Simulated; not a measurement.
# TiS3 (P2_1/m): relaxation of cell and atoms with revPBE+D3(BJ)

Aim: the relaxation of cell and atoms of TiS3 with revPBE+D3(BJ).

Everything below comes from runs of the program. Logs are shortened: lines on timing, memory, paths and dates and some standing lists are left out, and cuts for length are marked.

### Step 1. The crystal as given

It takes space group P2_1/m (No. 11, monoclinic). Conventional cell: a = 4.948 Å, b = 3.379 Å, c = 8.748 Å, α = 90.00°, β = 97.62°, γ = 90.00°. Ti (site symmetry m) is surrounded by 8 S at 2.44 to 2.64 Å. S (site symmetry m) is surrounded by 1 S at 2.12 Å. S (site symmetry m) has 4 Ti at 2.44 to 2.64 Å as nearest neighbours. S (site symmetry m) is surrounded by 1 S at 2.12 Å.

### Step 2. Relaxation of cell and atoms, revPBE+D3(BJ)

Contents of input.yaml:

```yaml
crystal:
  lattice:
    - [4.9476, 0.0, 0.0]
    - [0.0, 3.3787, 0.0]
    - [-1.159538379, 0.0, 8.6707107643]
  atoms:
    - { symbol: Ti, position: [0.7128, 0.75, 0.849] }
    - { symbol: Ti, position: [0.2872, 0.25, 0.151] }
    - { symbol: S, position: [0.1117, 0.75, 0.327] }
    - { symbol: S, position: [0.8883, 0.25, 0.673] }
    - { symbol: S, position: [0.2399, 0.75, 0.9486] }
    - { symbol: S, position: [0.7601, 0.25, 0.0514] }
    - { symbol: S, position: [0.5386, 0.75, 0.3236] }
    - { symbol: S, position: [0.4614, 0.25, 0.6764] }
hamiltonian:
  xc: revpbe
  pseudopotentials: { kind: paw }
  dispersion: d3bj
kpoints:
  mp_grid: { grid: [6, 8, 3] }
scf:
  occupations: { method: fermi_dirac, width: 0.05 }
output:
  forces: true
  stress: true
relax:
  f_tol: 0.01
  max_steps: 40
  cell: { stress_tol: 0.05 }
```

Potentials or basis: built-in PAW.

Command:

```console
dft run input.yaml --threads 4 --pin off --max-ram 11264MiB --backend cpu --events-out ev --progress --plain --runs-dir out
```

Log:

```text
Warning: RAYON_NUM_THREADS=4 ignored (pool sized by the plan → 4); use --threads N
Engine: dft, x86_64-unknown-linux-gnu
Pseudopotentials: kind: paw
Pseudopotential: Ti, paw, valence charge 12, recommended cutoff 420 eV (normal), Ti.paw
Pseudopotential: S, paw, valence charge 6, recommended cutoff 420 eV (normal), S.paw
Functional definition: revPBE
  parameter kappa = 1.245
  parameter beta = 0.06672455060314922
  exchange = pbe_x(kappa = kappa, mu = beta*pi^2/3)
  correlation = pbe_c(beta = beta)
Crystal: 8 atoms, lattice volume = 144.944 Å³
Basis set: ecut = 420 eV, 2841 PW (Γ), exchange–correlation on 72×48×120 points (8 copies of the dense FFT grid, shifted against one another)
Bands: 38, of which v1, the nominal top of the filled ones, is band 30 counted from 1 (29 counted from 0)
Symmetry: 4 space group operations
Space group: P21/m (ITA 11), of the structure as read, at distance tolerance 5.3e-5 Å
k-points: 50 of 144
Non-local potential: Ti, projectors of the file, l = 0: 3, l = 1: 2, l = 2: 3, l = 3: 1
Non-local potential: S, projectors of the file, l = 0: 2, l = 1: 2, l = 2: 2
PAW form: soft (Blöchl's): semilocal exchange-correlation on the pseudo side does not see the compensation charge
PAW frozen core: Ti, regenerated for the run's functional, and the local potential with it (the file was generated under x = pbe(κ = 0.804, μ = 0.2195149727645171), c = pbe(β = 0.06672455060314922))
PAW frozen core: S, regenerated for the run's functional, and the local potential with it (the file was generated under x = pbe(κ = 0.804, μ = 0.2195149727645171), c = pbe(β = 0.06672455060314922))
PAW one-centre angular grid: Ti, 590 points (default); XC on 64 Gauss nodes
PAW one-centre angular grid: S, 110 points (default); XC on 64 Gauss nodes
Initial density: superposition of atomic densities (neutral atoms: chi_scale 0, normalization atom), corrected by the library's trained network
Initial wavefunctions: pseudopotential atomic-orbital guess
Functional: x = revpbe(κ = 1.245, μ = 0.2195149727645171), c = pbe(β = 0.06672455060314922)
SCF iter   1: F=—  HF=-10446.343513 eV  |F-HF|=—  |Δ(HF+E_count)|=         —  Δρ=5.48e-3  dr2=9.49e-2  ethr=1.77e-3  ⟨swp⟩=6.0  Hψ=8150  notcnv=0  defer=4
preconditioner: auto → Resta (q_TF=auto, 2.355 Å⁻¹)  ε∞=8.0  [insulator: Δε(μ)=0.394 eV  Ē_g=7.756 eV  σ=0.050 eV  W_gap=0.96  n_scr=30 (ndim 8)  ℏωp=20.5 eV  f_vac=0.002  D(μ)=0.04/eV (n_scr^D=0)  ε∞_Penn≈8.0]
SCF iter   2: F=—  HF=-10446.339402 eV  |F-HF|=—  |Δ(HF+E_count)|=   4.11e-3  Δρ=2.92e-3  dr2=2.79e-2  ethr=1.58e-4  ⟨swp⟩=1.2  Hψ=2314  notcnv=0  defer=5
SCF iter   3: F=—  HF=-10446.340049 eV  |F-HF|=—  |Δ(HF+E_count)|=   6.47e-4  Δρ=5.37e-4  dr2=5.74e-4  ethr=4.65e-5  ⟨swp⟩=2.0  Hψ=2516  notcnv=0  defer=5
SCF iter   4: F=—  HF=-10446.340209 eV  |F-HF|=—  |Δ(HF+E_count)|=   1.60e-4  Δρ=1.37e-4  dr2=4.07e-5  ethr=9.56e-7  ⟨swp⟩=2.0  Hψ=2811  notcnv=0  defer=5
SCF iter   5: F=—  HF=-10446.340355 eV  |F-HF|=—  |Δ(HF+E_count)|=   1.46e-4  Δρ=5.10e-5  dr2=6.02e-6  ethr=6.79e-8  ⟨swp⟩=2.0  Hψ=2707  notcnv=0  defer=10
SCF iter   6: F=—  HF=-10446.340363 eV  |F-HF|=—  |Δ(HF+E_count)|=   8.23e-6  Δρ=1.46e-5  dr2=3.73e-7  ethr=1.00e-8  ⟨swp⟩=2.0  Hψ=2917  notcnv=0  defer=10
SCF iter   7: F=-10446.340364 eV  HF=-10446.340364 eV  |F-HF|=3.63e-8  |Δ(HF+E_count)|=   4.21e-7  Δρ=5.14e-6  dr2=5.37e-8  ethr=1.67e-10  ⟨swp⟩=4.8  Hψ=6492  notcnv=0
SCF 1 converged in 7 iterations: F = -10446.340364 eV  dr2 = 5.37e-8
relax step   1: F+E_penalty+E_count = -10446.34036357 eV  Δ(F+E_penalty+E_count) = +0.000e0 eV  max|allowed force component| = 9.958e-1 eV/Å  Δτ_max = 0.0000 Å  P = -3.753 GPa  Ω = 144.944 Å³  (7 SCF iters, dr2 threshold 1.00e-7 eV, accepted)
Crystal: 8 atoms, lattice volume = 133.111 Å³
Basis set: ecut = 420 eV, 2597 PW (Γ), exchange–correlation on 72×48×120 points (8 copies of the dense FFT grid, shifted against one another)
Initial density: handed on by an earlier stage of this run
Initial wavefunctions: those handed on with the density
iter 1 solved again at ethr=1.75e-3 eV; its pass at ethr=3.10e-3 eV (dr2=1.05e0 eV) is discarded
SCF iter   1: F=—  HF=-10446.505323 eV  |F-HF|=—  |Δ(HF+E_count)|=         —  Δρ=1.87e-2  dr2=1.04e0  ethr=1.75e-3  ⟨swp⟩=1.1  Hψ=9983  notcnv=0
preconditioner: auto → Kerker (q_TF=auto, 2.389 Å⁻¹)  [metal: Δε(μ)=0.050 eV  Ē_g=7.885 eV  σ=0.050 eV  W_gap=0.24  n_scr=30 (ndim 8)  ℏωp=21.3 eV  f_vac=0.000  D(μ)=0.65/eV (n_scr^D=2)]
SCF iter   2: F=—  HF=-10446.405658 eV  |F-HF|=—  |Δ(HF+E_count)|=   9.97e-2  Δρ=9.53e-3  dr2=3.17e-1  ethr=1.73e-3  ⟨swp⟩=2.0  Hψ=2276  notcnv=0
SCF iter   3: F=—  HF=-10446.364723 eV  |F-HF|=—  |Δ(HF+E_count)|=   4.09e-2  Δρ=1.79e-3  dr2=1.90e-2  ethr=5.28e-4  ⟨swp⟩=2.1  Hψ=3007  notcnv=0
SCF iter   4: F=—  HF=-10446.363782 eV  |F-HF|=—  |Δ(HF+E_count)|=   9.40e-4  Δρ=6.63e-4  dr2=2.99e-3  ethr=3.17e-5  ⟨swp⟩=1.7  Hψ=2429  notcnv=0
SCF iter   5: F=—  HF=-10446.363721 eV  |F-HF|=—  |Δ(HF+E_count)|=   6.11e-5  Δρ=2.25e-4  dr2=3.04e-4  ethr=4.98e-6  ⟨swp⟩=2.5  Hψ=2688  notcnv=0
[... 48 lines left out ...]
SCF iter   2: F=—  HF=-10446.486679 eV  |F-HF|=—  |Δ(HF+E_count)|=   8.10e-5  Δρ=1.82e-4  dr2=2.11e-5  ethr=1.35e-7  ⟨swp⟩=1.0  Hψ=1901  notcnv=0
SCF iter   3: F=—  HF=-10446.486669 eV  |F-HF|=—  |Δ(HF+E_count)|=   1.03e-5  Δρ=2.05e-5  dr2=5.56e-7  ethr=3.52e-8  ⟨swp⟩=2.4  Hψ=2948  notcnv=0
SCF iter   4: F=—  HF=-10446.486669 eV  |F-HF|=—  |Δ(HF+E_count)|=   9.52e-8  Δρ=5.36e-6  dr2=3.50e-8  ethr=9.26e-10  ⟨swp⟩=2.3  Hψ=2710  notcnv=0
iter 5 did not close the SCF: its close was put off for the readings that it lacked (scf_convergence_deferred on its scf_iter line)
SCF iter   5: F=-10446.486669 eV  HF=-10446.486669 eV  |F-HF|=1.90e-9  |Δ(HF+E_count)|=   2.11e-8  Δρ=1.32e-6  dr2=2.00e-9  ethr=5.84e-11  ⟨swp⟩=2.1  Hψ=2842  notcnv=0
SCF iter   6: F=-10446.486669 eV  HF=-10446.486669 eV  |F-HF|=1.44e-10  |Δ(HF+E_count)|=   2.48e-9  Δρ=2.91e-7  dr2=1.15e-10  ethr=3.34e-12  ⟨swp⟩=2.0  Hψ=5510  notcnv=0
SCF 6 converged in 6 iterations: F = -10446.486669 eV  dr2 = 1.15e-10
relax step   6: F+E_penalty+E_count = -10446.48666866 eV  Δ(F+E_penalty+E_count) = -9.038e-5 eV  max|allowed force component| = 1.985e-3 eV/Å  Δτ_max = 0.0042 Å  P = -0.009 GPa  Ω = 136.683 Å³  energy of the carried Pulay correction = +6.047e-4 eV  (6 SCF iters, dr2 threshold 3.10e-8 eV, accepted)
Initial wavefunctions: pseudopotential atomic-orbital guess (no wavefunctions were taken with the density)
iter 1 solved again at ethr=1.46e-7 eV; its pass at ethr=3.10e-3 eV (dr2=8.74e-5 eV) is discarded
SCF iter   1: F=—  HF=-10446.485873 eV  |F-HF|=—  |Δ(HF+E_count)|=         —  Δρ=4.99e-5  dr2=4.29e-7  ethr=1.46e-7  ⟨swp⟩=3.0  Hψ=13132  notcnv=0
preconditioner: auto → Resta (q_TF=auto, 2.378 Å⁻¹)  ε∞=7.9  [insulator: Δε(μ)=0.201 eV  Ē_g=8.021 eV  σ=0.050 eV  W_gap=0.76  n_scr=30 (ndim 8)  ℏωp=21.1 eV  f_vac=0.001  D(μ)=0.19/eV (n_scr^D=0)  ε∞_Penn≈7.9]
SCF iter   2: F=—  HF=-10446.485957 eV  |F-HF|=—  |Δ(HF+E_count)|=   8.37e-5  Δρ=2.59e-5  dr2=1.21e-7  ethr=7.15e-10  ⟨swp⟩=2.0  Hψ=3401  notcnv=0
SCF iter   3: F=—  HF=-10446.485957 eV  |F-HF|=—  |Δ(HF+E_count)|=   2.89e-7  Δρ=3.17e-6  dr2=2.30e-9  ethr=2.02e-10  ⟨swp⟩=2.0  Hψ=3399  notcnv=0
SCF iter   4: F=—  HF=-10446.485957 eV  |F-HF|=—  |Δ(HF+E_count)|=   5.69e-9  Δρ=6.43e-7  dr2=5.27e-10  ethr=3.83e-12  ⟨swp⟩=2.0  Hψ=3243  notcnv=0
iter 5 did not close the SCF: its close was put off for the readings that it lacked (scf_convergence_deferred on its scf_iter line)
SCF iter   5: F=-10446.485957 eV  HF=-10446.485957 eV  |F-HF|=7.28e-12  |Δ(HF+E_count)|=  1.58e-10  Δρ=1.57e-7  dr2=2.25e-11  ethr=1.00e-12  ⟨swp⟩=2.7  Hψ=2742  notcnv=0
SCF iter   6: F=-10446.485957 eV  HF=-10446.485957 eV  |F-HF|=3.64e-12  |Δ(HF+E_count)|=  5.46e-12  Δρ=3.16e-8  dr2=9.00e-13  ethr=1.00e-12  ⟨swp⟩=2.9  Hψ=5689  notcnv=0
SCF 7 converged in 6 iterations: F = -10446.485957 eV  dr2 = 9.00e-13
relax step   7: F+E_penalty+E_count = -10446.48595689 eV  Δ(F+E_penalty+E_count) = +7.118e-4 eV  max|allowed force component| = 1.931e-3 eV/Å  Δτ_max = 0.0000 Å  P = -0.004 GPa  Ω = 136.683 Å³  stress off target by 2.38e-2 GPa  SCF on the basis re-selected at this cell (its energy is not comparable with the rows above)  (6 SCF iters)
basis re-selected at this cell: Δ(F+E_penalty+E_count) = +7.118e-4 eV, ΔP = +0.006 GPa vs the last step (what re-selecting the basis moved, of the pressure what is left beyond the Pulay correction that the steps carried, after the strain that the cell walked since its last selection, with what the two solves' SCF thresholds leave and, on support functions, any second-order correction that the steps lacked; it is no measure of the basis error at this ecutwfc). This SCF's stress stands 2.38e-2 GPa from its target on what of the cell is left free (relax.cell.stress_tol is 5.00e-2 GPa) and its largest allowed force component is 1.93e-3 eV/Å (relax.f_tol is 1.00e-2 eV/Å): within both
SCF converged after 6 iterations
Free energy (F): -10446.485957 eV
Harris-Foulkes:  -10446.485957 eV  (|F-HF|=3.64e-12)
Internal energy: -10446.483965 eV  (E = F + TS)
E sigma→0 (E₀):  -10446.484961 eV
Entropy (-TS):   -0.001991 eV (-0.249 meV/atom)
Fermi energy:    9.305515 eV
--- Per-component energies (eV) ---
  E_band       = -339.098240
  E_kinetic    = 1194.330064
  E_local      = -3281.615290  (includes V_loc(G=0)·N_el)
  E_nonlocal   = 181.904408
  E_hartree    = 1354.178102
  E_xc         = -783.731518
  E_vxc        = -775.256939  (∫ρ·V_xc dr)
  E_paw        = -5715.260805  (= ΣΔE_a)
  E_vpaw       = -366.816944  (= ΣTr[D̂ρ^β])
  E_aug_tail   = 0.000274  (compensation charges beyond the density's cutoff)
  E_ewald      = -3389.537410
  E_disp       = -6.511113  (pairwise vdW)
  E_core_change = -0.240677  (= ΣΔE_core)
  E_smearing   = -0.001991  (= −TS)
  E_closure    = 0.000000  (closes the sum)
  Σ components = -10446.485957   (vs F -10446.485957, Δ=0.00e0)
--- Forces (eV/Å), atoms counted from 1 ---
  atom   1  Ti     0.00033559     0.00000000     0.00035803
  atom   2  Ti    -0.00033559     0.00000000    -0.00035803
  atom   3  S     -0.00118741     0.00000000     0.00002641
  atom   4  S      0.00118741     0.00000000    -0.00002641
  atom   5  S     -0.00087547     0.00000000     0.00193051
  atom   6  S      0.00087547     0.00000000    -0.00193051
  atom   7  S      0.00123566     0.00000000    -0.00100075
  atom   8  S     -0.00123566     0.00000000     0.00100075
  max |Σ_I F_I| component: 2.17e-19 eV/Å
--- Stress (GPa, compression-positive) ---
       -0.023121       0.000000      -0.004043
        0.000000       0.012869       0.000000
       -0.004043       0.000000      -0.001249
  P = ⅓ Tr σ = -0.0038 GPa (-0.038 kbar)
--- Relaxed structure (6 steps of the walk, 6 accepted, 1 SCFs on fresh bases) ---
  F+E_penalty+E_count = -10446.48595689 eV   max|allowed force component| = 1.931e-3 eV/Å   (the final SCF, on the basis selected at the relaxed cell)
  cell:  # Å, volume = 136.6831 Å³
    - [4.847698608939597, -1.0527018824591843e-18, 0.009481895611150818]
    - [-7.188867026972362e-19, 3.349357171258664, 1.4181559231485614e-17]
    - [-1.1195080064170104, 3.6640653211273756e-17, 8.41598319282562]
  atoms:
    - { symbol: Ti, position: [0.7144162100321273, 0.75, 0.8416293462386572] }
    - { symbol: Ti, position: [0.28558378996787265, 0.24999999999999997, 0.15837065376134252] }
    - { symbol: S, position: [0.12216301348875641, 0.75, 0.33991698133635334] }
    - { symbol: S, position: [0.8778369865112434, 0.24999999999999997, 0.6600830186636466] }
    - { symbol: S, position: [0.23695756011790733, 0.75, 0.9466156493355984] }
    - { symbol: S, position: [0.7630424398820925, 0.24999999999999997, 0.0533843506644014] }
    - { symbol: S, position: [0.5434147430686357, 0.75, 0.3294045527927928] }
    - { symbol: S, position: [0.4565852569313642, 0.24999999999999997, 0.6705954472072071] }
```

Run time: 16 s. Hardware: 4 threads of Intel Xeon Platinum 8559C (Emerald Rapids), shared host; peak memory 0.65 GiB.

What came out:

```
Free energy                            : -10446.4860 eV
Relaxed volume                         : 17.09 Å³/atom
Relaxed cell                           : a = 4.848 Å, b = 3.349 Å, c = 8.490 Å, α = 90.00°, β = 97.47°, γ = 90.00°
Space group after relaxing (to 0.05 Å) : P2_1/m (No. 11)
Energy gained by relaxing              : 18.2 meV/atom
Ionic steps                            : 7
Pressure after relaxing                : 0.0 GPa
```

Forces in eV/Å, atoms in the order of the input:
```
Ti   0.000  0.000  0.000
Ti   0.000  0.000  0.000
S   -0.001  0.000  0.000
S    0.001  0.000  0.000
S   -0.001  0.000  0.002
S    0.001  0.000 -0.002
S    0.001  0.000 -0.001
S   -0.001  0.000  0.001
```

Step by step:
| step | energy change (eV) | largest force (eV/Å) | volume (Å³) |
| --- | --- | --- | --- |
| 1 | 0.0000 | 1.0111 | 144.94 |
| 2 | -0.0236 | 0.7301 | 133.11 |
| 3 | -0.1079 | 0.3795 | 135.84 |
| 4 | -0.1427 | 0.1718 | 137.12 |
| 5 | -0.1462 | 0.0197 | 136.67 |
| 6 | -0.1463 | 0.0022 | 136.68 |
| 7 | -0.1456 | 0.0021 | 136.68 |

Final structure:
```cif
data_structure
_symmetry_space_group_name_H-M 'P 1'
_symmetry_Int_Tables_number 1
_cell_length_a 4.8477
_cell_length_b 3.3494
_cell_length_c 8.4901
_cell_angle_alpha 90.000
_cell_angle_beta 97.465
_cell_angle_gamma 90.000
_cell_volume 136.68
loop_
_atom_site_label
_atom_site_type_symbol
_atom_site_fract_x
_atom_site_fract_y
_atom_site_fract_z
_atom_site_occupancy
Ti1 Ti 0.71442 0.75000 0.84163 1
Ti2 Ti 0.28558 0.25000 0.15837 1
S1 S 0.12216 0.75000 0.33992 1
S2 S 0.87784 0.25000 0.66008 1
S3 S 0.23696 0.75000 0.94662 1
S4 S 0.76304 0.25000 0.05338 1
S5 S 0.54341 0.75000 0.32940 1
S6 S 0.45659 0.25000 0.67060 1
```

Caveat: the plane-wave basis is chosen anew once the cell has moved, so the energies of steps on either side of that aren't comparable; the PAW data sets come from PBE, with cores solved anew for the run's functional, which leaves a small shift of forces and pressure.
